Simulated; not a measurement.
O in its lowest state found on the top face of a (111) slab of HfN (Fm-3m (No. 225)), 7 planes, outer planes N (top) and N (bottom); 1 a cell of 8.77 Å², its atoms last:

```yaml
crystal:
  lattice:
    - [3.18308, 0.00000, 0.00000]
    - [-1.59154, 2.75663, 0.00000]
    - [0.00000, 0.00000, 26.79692]
  atoms:
    - { symbol: N, position: [0.33333, 0.66667, 0.31720] }
    - { symbol: Hf, position: [0.66667, 0.33333, 0.36569] }
    - { symbol: N, position: [0.00000, 0.00000, 0.41419] }
    - { symbol: Hf, position: [0.33333, 0.66667, 0.46363] }
    - { symbol: N, position: [0.66667, 0.33333, 0.51206] }
    - { symbol: Hf, position: [0.00000, 0.00000, 0.56092] }
    - { symbol: N, position: [0.33333, 0.66667, 0.60573] }
    - { symbol: O, position: [0.33333, 0.66667, 0.65291] }
```

All numbers below come from DFT PBEsol, scalar-relativistic, plane waves, PAW. Settings: cutoff 420 eV, Γ-centred mesh 9×9×1 on the computed 8-atom cell, Gaussian smearing of 0.10 eV; no spin polarisation. A dipole correction removes the field between periodic images along c.

The clean top face has a work function of 6.23 eV. Adsorption changes the slab's dipole along +c by Δp = -0.0395 e·Å a cell (-0.19 D an adsorbate).

**Question.** What change of work function does the Helmholtz equation give?

**Answer.** A sheet of dipoles makes a step in an electron's potential energy of −e·Δp/(ε0·A), and e/ε0 = 180.95 eV·Å for Δp in e·Å: −180.95 × (-0.0395)/8.77 = +0.81 eV. This is the change of φ(top) − φ(bottom). If the bottom face is unmoved, φ(top) becomes 7.05 eV.

**Question.** How does that compare with the calculation?

**Answer.** φ(top) changes by +1.00 eV and φ(bottom) by +0.19 eV, so their difference changes by +0.81 eV. The slab is thin enough for the adsorbate to shift the Fermi level against the bottom face too.

**Question.** What does the sign say about the electrons?

**Answer.** The change of dipole points into the surface (negative end outward), so the work function rises. Electrons gather on the vacuum side. Δp also holds the adsorbate's own dipole and the moves of the surface atoms, so it isn't a charge transfer alone.

Spin-orbit coupling is left out, which matters for the bands of heavy elements.

Wall-clock times, where recorded: PBEsol cell relaxation (2 atoms), 10 s on 2 threads; PBEsol relaxation (4 runs, 7 to 8 atoms), 36 s to 3.8 min each on 2 threads; PBEsol single point, 2.3 min on 4 threads. They ran on various AMD EPYC and Intel Xeon processors (where recorded). Launch command of the longest: `dft run input.yaml --threads 2 --pin off --max-ram 5120MiB --backend cpu --events-out ev --progress --plain --runs-dir out`. Each time covers all that its run computed. Some hosts were shared, so the times are rough. The program was a development build.
